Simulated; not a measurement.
**Settings compared: TiHgO$_{3}$**

Launch command:

```bash
dft run input.yaml --threads 1 --pin off --max-ram 2560MiB --backend cpu --events-out ev --progress --plain --runs-dir out
```

input.yaml:

```yaml
crystal:
  lattice:
    - [2.702187, 4.680323, 0.0]
    - [-2.702187, 4.680323, 0.0]
    - [-2.702187, 1.560104, 4.556823]
  atoms:
    - { symbol: O, position: [0.665, 0.085, 0.75] }
    - { symbol: O, position: [0.25, 0.915, 0.75] }
    - { symbol: O, position: [0.835, 0.5, 0.75] }
    - { symbol: O, position: [0.75, 0.085, 0.25] }
    - { symbol: O, position: [0.335, 0.915, 0.25] }
    - { symbol: O, position: [0.165, 0.5, 0.25] }
    - { symbol: Ti, position: [0.0, 0.0, 0.0] }
    - { symbol: Ti, position: [0.5, 0.0, 0.5] }
    - { symbol: Hg, position: [0.25, 0.5, 0.75] }
    - { symbol: Hg, position: [0.75, 0.5, 0.25] }
  symmetry: { tolerance: 0.0003 }
kpoints:
  mp_grid: { grid: [5, 5, 5], shift: [0, 0, 0] }
magnetization:
  spin_polarized: false
scf:
  occupations: { method: fermi_dirac }
hamiltonian:
  pseudopotentials: { kind: paw }
  xc: pbe
basis:
  ecutwfc: 420
output:
  forces: true
  stress: true
  eigenvalues: true
```

Origin of the cell: a database entry, scaled a little.

The smearing width isn't typed, so it takes its default of 0.1 eV.

Output of this run (shortened):

```
SCF iter   1: F=—  HF=-36034.379976 eV  Δρ=1.36e-3  dr2=9.07e-4
SCF iter   2: F=—  HF=-36034.382348 eV  Δρ=7.62e-4  dr2=2.75e-4
SCF iter   3: F=—  HF=-36034.382879 eV  Δρ=1.20e-4  dr2=1.10e-5
SCF iter   4: F=—  HF=-36034.382872 eV  Δρ=4.08e-5  dr2=1.52e-6
SCF iter   5: F=—  HF=-36034.382873 eV  Δρ=1.10e-5  dr2=1.17e-7
SCF iter   6: F=-36034.382873 eV  HF=-36034.382873 eV  Δρ=2.14e-6  dr2=4.26e-9
SCF 1 converged in 6 iterations: F = -36034.382873 eV  dr2 = 4.26e-9
SCF converged after 6 iterations
Free energy (F): -36034.382873 eV
Harris-Foulkes:  -36034.382873 eV  (|F-HF|=1.87e-9)
Internal energy: -36034.382768 eV  (E = F + TS)
E sigma→0 (E₀):  -36034.382821 eV
Entropy (-TS):   -0.000105 eV (-0.011 meV/atom)
Fermi energy:    12.368091 eV
--- Per-component energies (eV) ---
  E_band       = -1050.086897
  E_kinetic    = 2796.938606
  E_local      = -8044.003164  (includes V_loc(G=0)·N_el)
  E_nonlocal   = 444.589181
  E_hartree    = 3255.315312
  E_xc         = -1077.602374
  E_vxc        = -1332.490181  (∫ρ·V_xc dr)
  E_paw        = -22925.973952  (= ΣΔE_a)
  E_vpaw       = -1425.769634  (= ΣTr[D̂ρ^β])
  E_aug_tail   = 0.016620  (compensation charges beyond the density's cutoff)
  E_ewald      = -10483.662996
  E_smearing   = -0.000105  (= −TS)
  Σ components = -36034.382873   (vs F -36034.382873, Δ=0.00e0)
--- Forces (eV/Å), atoms counted from 1 ---
  atom   1  O      0.070962    -0.000000    -0.000000
  atom   2  O     -0.035481     0.061455     0.000000
  atom   3  O     -0.035481    -0.061455    -0.000000
[… 2 lines left out …]
  atom   6  O      0.035481     0.061455     0.000000
  atom   7  Ti     0.000000     0.000000     0.000000
  atom   8  Ti    -0.000000     0.000000    -0.000000
  atom   9  Hg     0.000000    -0.000000     0.000000
  atom  10  Hg     0.000000    -0.000000    -0.000000
  max |Σ_I F_I| component: 3.47e-17 eV/Å
--- Stress (GPa, compression-positive) ---
        3.497415       0.000000      -0.000000
        0.000000       3.497415      -0.000000
       -0.000000      -0.000000       3.726977
  P = ⅓ Tr σ = 3.5739 GPa (35.739 kbar)
```

The same input was run again with these changes:

1. `kpoints.mp_grid.shift` [0, 0, 0] → [0.5, 0.5, 0.5]
2. `scf.occupations.method` fermi_dirac → gaussian; `scf.occupations.width` default → 0.005; `scf.algorithm` default → density_mixing; `kpoints.mp_grid.grid` [5, 5, 5] → [6, 6, 6]
3. `scf.occupations.method` fermi_dirac → methfessel_paxton; `scf.occupations.width` default → 0.005
4. `scf.occupations.width` default → 0.005

| run | end | SCF iterations | P (GPa) | max force component (eV/Å) | moment (μB) | ΔE(σ→0) (meV/atom) |
| --- | --- | --- | --- | --- | --- | --- |
| base | converged | 6 | 3.57 | 0.071 | – | 0 |
| 1 | converged | 6 | 3.58 | 0.071 | – | -0.08 |
| 2 | converged | 6 | 3.57 | 0.071 | – | -0.07 |
| 3 | converged | 6 | 3.57 | 0.071 | – | 0.00 |
| 4 | converged | 6 | 3.57 | 0.071 | – | 0.00 |

Energies are compared only where functional, datasets, charge and starting cell are the same.

Caveats of the base run: no spin-orbit coupling, though heavy elements are present.

Run 1: the k mesh keeps only part of the crystal's symmetry.

The base run ran for 6.6 s on 1 thread of Arm Neoverse V1, on a shared host, peak memory 0.44 GiB, from the program's own first density.
